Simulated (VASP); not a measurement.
# Sn4P3 (R-3m) in VASP: single point with PBEsol

Aim: the single point of Sn4P3 with PBEsol.

All numbers are computed with VASP 6.6.1; they aren't measurements. Logs are shortened: lines on timing, memory, paths and dates and some standing lists are left out, and cuts for length are marked.

## (1) The structure

Symmetry: R-3m, No. 166, trigonal system. The conventional cell has a = 3.984 Å, b = 3.984 Å, c = 35.679 Å, α = 90.00°, β = 90.00°, γ = 120.00°. Around Sn (site symmetry 3m) lie 6 P at 2.77 to 2.97 Å. Sn (site symmetry 3m) is surrounded by 3 P at 2.66 Å. P (site symmetry -3m) is surrounded by 6 Sn at 2.77 Å. P (site symmetry 3m) is surrounded by 6 Sn at 2.66 to 2.97 Å.

The cell is a database's computed one.

## (2) Single point, PBEsol

INCAR

```
SYSTEM = Sn4P3
  ALGO = Fast
  EDIFF = 1E-7
  ENCUT = 520
  GGA = PS
  ISIF = 2
  ISMEAR = 0
  LASPH = .True.
  LCHARG = .True.
  LELF = .True.
  LREAL = .False.
  LVHAR = .True.
  LWAVE = .False.
  NBANDS = 44
  NELM = 100
  PREC = Accurate
  SIGMA = 0.1
```

KPOINTS

```
k-points
0
Gamma
  6 6 6
  0 0 0
```

POSCAR

```
Sn4P3
1.0
    1.9918564769      1.1499988732     11.8929404635
   -1.9918564769      1.1499988732     11.8929404635
    0.0000000000     -2.2999977463     11.8929404635
Sn P
4 3
Direct
    0.7101337600      0.7101337600      0.7101337600
    0.2898662400      0.2898662400      0.2898662400
    0.8666055900      0.8666055900      0.8666055900
    0.1333944100      0.1333944100      0.1333944100
    0.0000000000      0.0000000000      0.0000000000
    0.5707415400      0.5707415400      0.5707415400
    0.4292584600      0.4292584600      0.4292584600
```

Potentials or basis: VASP PAW PBE potentials, release 64 (Sn_d, P).

Run with:

```
> cat potpaw_PBE.64/Sn_d/POTCAR potpaw_PBE.64/P/POTCAR > POTCAR
> mpirun -np 1 vasp_std > vasp.out
```

OUTCAR:

```text
SYSTEM = Sn4P3
   EDIFF = 1E-7
   ENCUT = 520
   GGA = PS
   ISIF = 2
   ISMEAR = 0
   LASPH = .True.
   LREAL = .False.
   NELM = 100
   PREC = Accurate

 ion  position               nearest neighbor table
   1  0.710  0.710  0.710-   5 2.77   5 2.77   5 2.77   7 2.97   7 2.97   7 2.97
   2  0.290  0.290  0.290-   5 2.77   5 2.77   5 2.77   6 2.97   6 2.97   6 2.97
   3  0.867  0.867  0.867-   6 2.66   6 2.66   6 2.66   4 3.31   4 3.31   4 3.31
   4  0.133  0.133  0.133-   7 2.66   7 2.66   7 2.66   3 3.31   3 3.31   3 3.31
   5  0.000  0.000  0.000-   1 2.77   1 2.77   2 2.77   2 2.77   1 2.77   2 2.77
   6  0.571  0.571  0.571-   3 2.66   3 2.66   3 2.66   2 2.97   2 2.97   2 2.97
   7  0.429  0.429  0.429-   4 2.66   4 2.66   4 2.66   1 2.97   1 2.97   1 2.97

  LATTYP: Found a trigonal (rhomboedric) cell.
 ALAT       =    12.1132994061
 COS(alpha) =     0.9459219309

  Lattice vectors:

 A1 = (   1.9918564769,   1.1499988732,  11.8929404635)
 A2 = (  -1.9918564769,   1.1499988732,  11.8929404635)
 A3 = (   0.0000000000,  -2.2999977463,  11.8929404635)

Analysis of symmetry for initial positions (statically):
=====================================================================
 Subroutine PRICEL returns:
 Original cell was already a primitive cell.

 Routine SETGRP: Setting up the symmetry group for a
 trigonal (rhombohedral) supercell.

 Subroutine GETGRP returns: Found 12 space group operations
 (whereof 12 operations were pure point group operations)
 out of a pool of 12 trial point group operations.

The static configuration has the point symmetry D_3d.

Analysis of symmetry for dynamics (positions and initial velocities):
=====================================================================
 Subroutine PRICEL returns:
 Original cell was already a primitive cell.

 Routine SETGRP: Setting up the symmetry group for a
 trigonal (rhombohedral) supercell.

 Subroutine GETGRP returns: Found 12 space group operations
 (whereof 12 operations were pure point group operations)
 out of a pool of 12 trial point group operations.

The dynamic configuration has the point symmetry D_3d.

 Subroutine INISYM returns: Found 12 space group operations
 (whereof 12 operations are pure point group operations),
 and found     1 'primitive' translations

----------------------------------------------------------------------------------------

                                     Primitive cell

[... 100 lines left out ...]
   EDIFF  = 0.1E-06   stopping-criterion for ELM
   LREAL  =      F    real-space projection
   EDIFFG = 0.1E-05   stopping-criterion for IOM
   NSW    =      0    number of steps for IOM
   IBRION =     -1    ionic relax: 0-MD 1-quasi-New 2-CG
   NFREE  =      0    steps in history (QN), initial steepest desc. (CG)
   ISIF   =      2    stress and relaxation
   ISYM   =      2    0-nonsym 1-usesym 2-fastsym
   POTIM  = 0.5000    time-step for ionic-motion
   TEBEG  =    0.0;   TEEND  =   0.0 temperature during run
   PSTRESS=    0.0 pullay stress
   NELECT =      71.0000    total number of electrons
   NUPDOWN=      -1.0000    fix difference up-down
   EMIN   =  10.00;   EMAX   =-10.00  energy-range for DOS
   EFERMI =   0.00;   METHOD = LEGACY
   ISMEAR =     0;   SIGMA  =   0.10  broadening in eV -4-tet -1-fermi 0-gaus
   EFERMI_NEDOS =   21; number of points for ismear=-14 and -15
   IALGO  =     68    algorithm
   IMIX   =      4    mixing-type and parameters
     AMIX     =   0.40;   BMIX     =  1.00
     AMIX_MAG =   1.60;   BMIX_MAG =  1.00
  volume/ion in A,a.u.               =      23.35       157.58
  Fermi-wavevector in a.u.,A,eV,Ry     =   1.239830  2.342940 20.914597  1.537180
  Thomas-Fermi vector in A             =   2.374297
   LORBIT       =      0    0 simple, 1 ext, 2 COOP (PROOUT), +10 PAW based schemes
   GGA     = PS    functional components
   LHFCALC =     F    Hartree Fock is set to
   AEXX    =    0.0000 exact exchange contribution
   IVDW    =     0    specifies the selected vdW correction
   LEPSILON=     F    determine dielectric tensor
   LRPA    =     F    only Hartree local field effects (RPA)
 non-spin polarized calculation
 RMM-DIIS sequential band-by-band and
 Gauss-broadening in eV      SIGMA  =   0.10
  energy-cutoff  :      520.00
  volume of cell :      163.45
 maximum number of plane-waves:      4442
   NGX = 45   NGY = 45   NGZ = 45

 number of electron      71.0000002 magnetization

 Free energy of the ion-electron system (eV)
  ---------------------------------------------------
  ext. energy  EPLUGINS =         0.00000000
  ---------------------------------------------------
  free energy    TOTEN  =       -34.82805254 eV

  energy without entropy =      -34.81403305  energy(sigma->0) =      -34.82104280

 E-fermi :   7.3515     XC(G=0): -10.3654

 val. band max:        7.3348979369   @ k =   0.5000   0.3333   0.1667
 cond. band min:       7.3542777678   @ k =   0.5000   0.5000   0.3333
 fundamental gap:      0.0193798309
 Fermi energy:         7.3515402597

 k-point     1 :       0.0000    0.0000    0.0000
  band No.  band energies     occupation
      1     -14.0005      2.00000
      2     -14.0005      2.00000
      3     -13.9936      2.00000
      4     -13.9936      2.00000
      5     -13.9820      2.00000
      6     -13.9820      2.00000
[... 1117 lines left out ...]
     43      11.4295      0.00000
     44      11.6256      0.00000

 [... further k-points ...]
[... 5 lines left out ...]
  --------------------------------------------------------------------------------------
  -------------------------------------------------------------------------------------
  Total       -1.4506053     -1.4506053     -2.2068809      0.0000000     -0.0000000      0.0000000
  in kB      -14.2188309    -14.2188309    -21.6318428      0.0000000     -0.0000000      0.0000000
  external PRESSURE =     -16.6898349 kB  Pullay stress =       0.0000000 kB

 VOLUME and BASIS-vectors are now :
 -----------------------------------------------------------------------------
  energy-cutoff  :      520.00
  volume of cell :      163.45
      direct lattice vectors                 reciprocal lattice vectors
     1.991856477  1.149998873 11.892940464     0.251022102  0.144927678  0.028027832
    -1.991856477  1.149998873 11.892940464    -0.251022102  0.144927678  0.028027832
     0.000000000 -2.299997746 11.892940464     0.000000000 -0.289855356  0.028027832

 POSITION                                       TOTAL-FORCE (eV/Angst)
 -----------------------------------------------------------------------------------
      0.00000      0.00000     25.33674         0.000000     -0.000000     -0.002940
      0.00000      0.00000     10.34209         0.000000      0.000000      0.002940
      0.00000      0.00000     30.91947         0.000000     -0.000000     -0.017503
      0.00000      0.00000      4.75936         0.000000      0.000000      0.017503
      0.00000      0.00000      0.00000         0.000000     -0.000000     -0.000000
      0.00000      0.00000     20.36339         0.000000      0.000000      0.095914
      0.00000      0.00000     15.31544         0.000000     -0.000000     -0.095914
 -----------------------------------------------------------------------------------
    total drift:                                0.000000     -0.000000      0.000000

  FREE ENERGIE OF THE ION-ELECTRON SYSTEM (eV)
  ---------------------------------------------------
  free  energy   TOTEN  =       -34.8280525434 eV

  energy  without entropy=      -34.8140330502  energy(sigma->0) =      -34.82104280
```

OSZICAR:

```text
N       E                     dE             d eps       ncg     rms          rms(c)
DAV:   1     0.731932558066E+03    0.73193E+03   -0.33490E+04  2888   0.222E+03
DAV:   2     0.823720664188E+02   -0.64956E+03   -0.63654E+03  2816   0.597E+02
DAV:   3    -0.278207834796E+02   -0.11019E+03   -0.10728E+03  3200   0.202E+02
DAV:   4    -0.352443087661E+02   -0.74235E+01   -0.72849E+01  3352   0.516E+01
DAV:   5    -0.354818444018E+02   -0.23754E+00   -0.23676E+00  3608   0.962E+00    0.669E+00
RMM:   6    -0.348525110190E+02    0.62933E+00   -0.12171E+00  3387   0.496E+00    0.394E+00
RMM:   7    -0.348387666348E+02    0.13744E-01   -0.77363E-01  3455   0.273E+00    0.145E+00
RMM:   8    -0.348280042048E+02    0.10762E-01   -0.88686E-02  3947   0.185E+00    0.484E-01
RMM:   9    -0.348273333202E+02    0.67088E-03   -0.24516E-02  4097   0.800E-01    0.193E-01
RMM:  10    -0.348281185949E+02   -0.78527E-03   -0.86574E-03  4132   0.425E-01    0.122E-01
RMM:  11    -0.348280128887E+02    0.10571E-03   -0.12717E-03  3906   0.206E-01    0.407E-02
RMM:  12    -0.348280553776E+02   -0.42489E-04   -0.50145E-04  4593   0.106E-01    0.309E-02
RMM:  13    -0.348280586577E+02   -0.32802E-05   -0.62541E-05  4726   0.403E-02    0.188E-02
RMM:  14    -0.348280532829E+02    0.53749E-05   -0.14607E-05  4378   0.167E-02    0.114E-02
RMM:  15    -0.348280525015E+02    0.78136E-06   -0.71506E-06  3317   0.899E-03    0.267E-03
RMM:  16    -0.348280524838E+02    0.17663E-07   -0.12155E-06  3281   0.533E-03    0.344E-03
RMM:  17    -0.348280525434E+02   -0.59512E-07   -0.34845E-07  2763   0.300E-03
   1 F= -.34828053E+02 E0= -.34821043E+02  d E =-.140195E-01
```

stdout:

```text
POSCAR found type information on POSCAR SnP
 POSCAR found :  2 types and       7 ions
 scaLAPACK will be used
 -----------------------------------------------------------------------------
|                                                                             |
|                                                                             |
|     You enforced a specific xc type in the INCAR file but a different       |
|     I HOPE YOU KNOW WHAT YOU ARE DOING!                                     |
|                                                                             |
 -----------------------------------------------------------------------------

 LDA part: xc-table for (Slater+PW92), standard interpolation
 POSCAR, INCAR and KPOINTS ok, starting setup
 FFT: planning ... GRIDC
 FFT: planning ... GRID_SOFT
 FFT: planning ... GRID
 WAVECAR not read
 entering main loop
```

Wall time 33 min (1 thread of AMD EPYC 9R45 (Zen 5), shared host); peak memory 1.4 GiB.

Results:

```
Free energy            : -34.8281 eV
Pressure               : -1.7 GPa
Largest force          : 0.096 eV/Å
Band gap on the k mesh : none (metal or under the smearing width)
```

Forces in eV/Å, atoms in the order of the input:
```
Sn   0.000  0.000 -0.003
Sn   0.000  0.000  0.003
Sn   0.000  0.000 -0.018
Sn   0.000  0.000  0.018
P    0.000  0.000  0.000
P    0.000  0.000  0.096
P    0.000  0.000 -0.096
```

Caveat: the PAW data sets were made with another functional, which shifts forces and pressure a little.
